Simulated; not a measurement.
Set up this calculation, as the native input.

```yaml
Task: relaxation of cell and atoms
Functional: PBE
Potentials_or_basis: built-in PAW
Cutoff: "420 eV (not typed: the program's choice for these potentials)"
k_mesh: 5 × 5 × 3
Occupations: fermi-dirac, width 0.05 eV
Spin: collinear spin, ferromagnetic start
Starting_moments: "[7.0, 0.0, 0.0, 0.0, 0.0] μB"
```

Crystal: EuMg2Sb2.

```
Eu Sb Mg
1.0
     4.69500    0.00000    0.00000
    -2.34750    4.06599    0.00000
     0.00000    0.00000    7.72400
Eu Sb Mg
1 2 2
Cartesian
  0.0000 0.0000 0.0000
  0.0000 2.7107 1.9534
  2.3475 1.3553 5.7706
  2.3475 1.3553 2.8517
  0.0000 2.7107 4.8723
```

One way to write it, as run:

input.yaml

```yaml
crystal:
  lattice:
    - [4.695, 0.0, 0.0]
    - [-2.3475, 4.0659892708, 0.0]
    - [0.0, 0.0, 7.724]
  atoms:
    - { symbol: Eu, position: [0.0, 0.0, 0.0], spin: 7.0 }
    - { symbol: Sb, position: [0.3333333333, 0.6666666667, 0.2529] }
    - { symbol: Sb, position: [0.6666666667, 0.3333333333, 0.7471] }
    - { symbol: Mg, position: [0.6666666667, 0.3333333333, 0.3692] }
    - { symbol: Mg, position: [0.3333333333, 0.6666666667, 0.6308] }
hamiltonian:
  xc: pbe
  pseudopotentials: { kind: paw }
magnetization:
  spin_polarized: true
kpoints:
  mp_grid: { grid: [5, 5, 3] }
scf:
  occupations: { method: fermi_dirac, width: 0.05 }
output:
  forces: true
  stress: true
  eigenvalues: true
relax:
  f_tol: 0.01
  max_steps: 40
  cell: { stress_tol: 0.05 }
```

Potentials or basis: built-in PAW.

Command:

```console
$ dft run input.yaml --threads 2 --pin off --max-ram 5632MiB --backend cpu --events-out ev --progress --plain --runs-dir out
```

Results of the run:

```
Relaxed volume                         : 29.66 Å³/atom
Relaxed cell                           : a = 4.731 Å, b = 4.731 Å, c = 7.653 Å, α = 90.00°, β = 90.00°, γ = 120.00°
Space group after relaxing (to 0.05 Å) : P-3m1 (No. 164)
Energy gained by relaxing              : 1.6 meV/atom
Ionic steps                            : 5
Pressure after relaxing                : 0.0 GPa
Band gap on the k mesh                 : none (metal or under the smearing width)
Net moment                             : 7.00 μB per cell
Absolute moment                        : 7.17 μB per cell
Site moments                           : Eu +6.86; Sb -0.02; Mg -0.00 μB
```

Caveat: the plane-wave basis is chosen anew once the cell has moved, so the energies of steps on either side of that aren't comparable; spin-orbit coupling is left out, which moves the levels of the heavy elements; a cell with one magnetic atom can't hold antiferromagnetic order, which such compounds often take; without U or exact exchange the f levels are misplaced, which can close gaps and shift moments and volumes.

Run time: 28 s on 2 threads of Arm Neoverse V2 (shared host), peak memory 0.52 GiB.
